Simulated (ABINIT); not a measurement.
Crystal: SiC (Moissanite 3C).

```
CELL_PARAMETERS angstrom
0.00000 2.17900 2.17900
2.17900 0.00000 2.17900
2.17900 2.17900 0.00000
ATOMIC_POSITIONS crystal
Si 0.00000 0.00000 0.00000
C 0.75000 0.75000 0.75000
```

Program: ABINIT 10.8.3 (patched build). Alike in all runs: no spin polarisation; cell as given; smearing fermi-dirac 0.05 eV. Hardware: 1 thread of Arm Neoverse V1 (shared host).

Q: Order these runs on this cell by their wall time, lowest first.
A. task band structure; level r2SCAN; potentials or basis PseudoDojo NC SR PBE v0.5 stringent; k mesh 10 × 10 × 10; cutoff (eV) 1333
B. task single point; level PBEsol; potentials or basis JTH PAW PBE v2.0; k mesh 8 × 8 × 8; cutoff (eV) 544; fine-grid cutoff 1088.46 eV
C. task band structure; level LDA-VWN; potentials or basis JTH PAW LDA v2.0; k mesh 10 × 10 × 10; cutoff (eV) 544; fine-grid cutoff 1088.46 eV
D. task single point; level PBE; potentials or basis JTH PAW PBE v2.0; k mesh 6 × 6 × 6; cutoff (eV) 544; fine-grid cutoff 1088.46 eV
E. task band structure; level HLE16; potentials or basis PseudoDojo NC SR PBE v0.4.1 standard; k mesh 10 × 10 × 10; cutoff (eV) 1116

A: D (4.7 s), B (10 s), C (20 s), E (57 s), A (730 s).

Caveats: the cell as given lies far from equilibrium (some runs); the potentials were made for a functional far from this one (some runs); a meta-GGA on potentials with a model core is unreliable (some runs).
